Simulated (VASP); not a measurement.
HgSe: electric field gradients with PBE

Crystal: HgSe.

```
Hg Se
1.0
     0.00000    3.15744    3.03600
     3.15744    0.00000    3.03600
     3.15744    3.15744    0.00000
Hg Se
1 1
Direct
  0.00000 0.00000 0.00000
  0.75000 0.75000 0.75000
```

The cell isn't the ideal one: x and y stretched by +4 %, z held, PAW files.

| Item | Value |
| --- | --- |
| Program | VASP 6.6.1 |
| Task | electric field gradients |
| Functional | PBE |
| Potentials or basis | VASP PAW PBE potentials, release 64 (Hg, Se) |
| Cutoff | 520 eV |
| k mesh | 8 × 8 × 8 |
| Occupations | fermi-dirac, width 0.01 eV |
| Spin | no spin polarisation |
| Dipole correction | no |
| Further INCAR settings | ALGO = Fast; EDIFF = 1e-08; NBANDS = 16 |

```yaml
Pressure: 0.8 GPa
Band_gap_on_the_k_mesh: 0.11 eV, direct
```

Stress tensor (GPa, compression positive):
```
0.59 0.00 0.00
0.00 0.59 0.00
0.00 0.00 1.08
```

Levels at points of the mesh, in eV from the valence-band top:
```tsv
k point	band 5	band 6	band 7	band 8	band 9	band 10	band 11	band 12	band 13	band 14
(0.00, 0.00, 0.00)	-6.10	-6.08	-0.99	0.00	0.00	0.11	5.62	5.63	5.63	8.41
(0.50, 0.00, 0.00)	-6.05	-5.82	-4.97	-0.87	-0.73	1.13	6.21	6.44	6.89	9.25
(0.50, 0.50, 0.00)	-6.00	-5.74	-4.57	-2.05	-2.05	2.55	3.13	8.54	9.51	9.51
(0.50, 0.00, 0.50)	-6.00	-5.80	-4.76	-1.96	-1.87	2.84	3.25	8.25	9.36	9.69
```

Electric field gradients, principal values (V/Å²):
```tsv
atom	Vxx	Vyy	Vzz
1 Hg	-12.740	-12.740	25.480
2 Se	5.696	5.696	-11.391
```

Run time: 53 s on 1 thread of Intel(R) Xeon(R) Platinum 8488C (Sapphire Rapids) (shared host), peak memory 0.24 GiB.

Caveat: spin-orbit coupling is left out, which moves the levels of the heavy elements. A k mesh can miss the band edges.
